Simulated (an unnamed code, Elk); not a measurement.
# Deep levels in Mg2Sn

```
Mg Sn
1.0
     0.00000    3.37950    3.37950
     3.37950    0.00000    3.37950
     3.37950    3.37950    0.00000
Mg Sn
2 1
Cartesian
  1.6898 1.6898 1.6898
  5.0693 5.0693 5.0693
  0.0000 0.0000 0.0000
```

Atoms are numbered in the order listed.

The cell is COD entry 1537878, as deposited and not checked against the literature; nothing was relaxed.

Computed with Elk 11.2.3 with local patches, DFT, PBE, all-electron APW+lo, Dirac cores, scalar-relativistic bands.

Sampling and basis: a Γ-centred 9×9×9 k mesh, Fermi–Dirac smearing of 0.0272 eV, R·Kmax = 8 on the mean sphere radius, lmax = 10, no spin polarisation; Elk's stock basis has no local orbital for empty d or f shells, so empty levels can lie too high; the unnamed code's LAPW agrees with Elk's plain run of this crystal in finding no gap (where the two part, Elk's levels and gaps are left out).

Levels are Kohn–Sham eigenvalues in eV below the Fermi level. Cores are solved by the Dirac equation on point nuclei, without Breit or QED terms; the bands are scalar-relativistic. These are initial-state values: measured binding energies are usually larger (except deep s levels of the heaviest atoms), while splittings and shifts carry over better.

Mg1 (sphere radius 2.20 bohr, 10.45 e inside): 1s 1256.16
Sn3 (sphere radius 2.60 bohr, 48.35 e inside): 1s 28990.9, 2s 4371.3, 2p1/2 4082.8, 2p3/2 3852.1, 3s 839.67, 3p1/2 722.48, 3p3/2 680.36, 3d3/2 473.33, 3d5/2 464.63, 4s 128.88

Wall time of the runs with 3 atoms in the input: unnamed code, 35 s. They ran on one thread (processor not recorded). The unnamed code was a development build.
